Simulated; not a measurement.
# 4 guesses for MoW and where they end

Theory: DFT PBE, scalar-relativistic, plane waves, PAW. Settings: cutoff 420 eV, Γ-centred meshes spaced at most about 0.3 Å⁻¹, and about 0.25 Å⁻¹ or finer for metals (2π included), Gaussian smearing. No spin polarisation in the final relaxations.

Each guess was relaxed in cell and atoms at zero pressure, within the symmetry of its start. These are static total energies at zero pressure. Coordination counts all near atoms (those within 1.25 times the shortest distance at each site; a plus sign parts nearer from farther groups).

```tsv
guess	made from	start group	V start (Å³/atom)	end group	V end (Å³/atom)	coordination at the end	gap on mesh (eV)	E over the lowest end (meV/atom)
1	random cell	P6/mmm	21.5	?	?	?	?	?
2	CdSe type	P6_3mc	19.6	P6_3mc	16.7	Mo 10, W 10	0	821
3	random cell	Fmmm	21.5	Fm-3m (rock salt)	18.0	Mo 6, W 6	0	1311
4	a Materials Project cell	Cmmm	15.8	Cmmm	16.0	Mo 8+6, W 8+6	0	0
```

Guess 1 as it starts:

```
Mo W
1.0
     3.24163    0.00000    0.00000
    -1.62081    2.80733    0.00000
     0.00000    0.00000    4.73565
Mo W
1 1
Direct
  0.00000 0.00000 0.00000
  0.00000 0.00000 0.50000
```

Question: Predict the end of this guess and its energy over the lowest end.

Answer: It ends in space group P6/mmm (No. 191), with a = 2.779 Å, c = 5.128 Å, 17.2 Å³/atom and no gap. It lies 1.03 eV/atom over the lowest end, above guess 2 and below guess 3. Counting all near atoms, this end has Mo 8, W 8 and the lowest (guess 4) has Mo 8+6, W 8+6.

```cif
data_structure
_symmetry_space_group_name_H-M 'P 1'
_symmetry_Int_Tables_number 1
_cell_length_a 2.7791
_cell_length_b 2.7791
_cell_length_c 5.1281
_cell_angle_alpha 90.000
_cell_angle_beta 90.000
_cell_angle_gamma 120.000
_cell_volume 34.30
loop_
_atom_site_label
_atom_site_type_symbol
_atom_site_fract_x
_atom_site_fract_y
_atom_site_fract_z
_atom_site_occupancy
Mo1 Mo 0.00000 0.00000 0.00000 1
W1 W 0.00000 0.00000 0.50000 1
```

Energies over the elements count from the elements' standard structures at the same level, with no fitted energy shifts.

Question: Is the lowest end bound against the elements?

Answer: Too close to call: its formation energy is 0.00 eV/atom. The formation energy is too near zero to say whether this cell lies below the elements.

These runs have no spin–orbit coupling, which can matter for W. With atoms moved at random, Cmmm came back. Other cells relaxed within their symmetry can be saddle points. Some candidate types were left out of the draw beforehand, so a known form may be missing.

Cost: 4 of the runs behind this (PBE cell relaxation; inputs of 2 to 4 atoms) took 24 s to 3.6 min of wall time each, on one thread of Arm Neoverse V2. Launch command: `dft run input.yaml --threads 1 --pin off --max-ram 2560MiB --backend cpu --events-out ev --progress --plain --runs-dir out`. The hosts were shared with other jobs. The program was a development build.
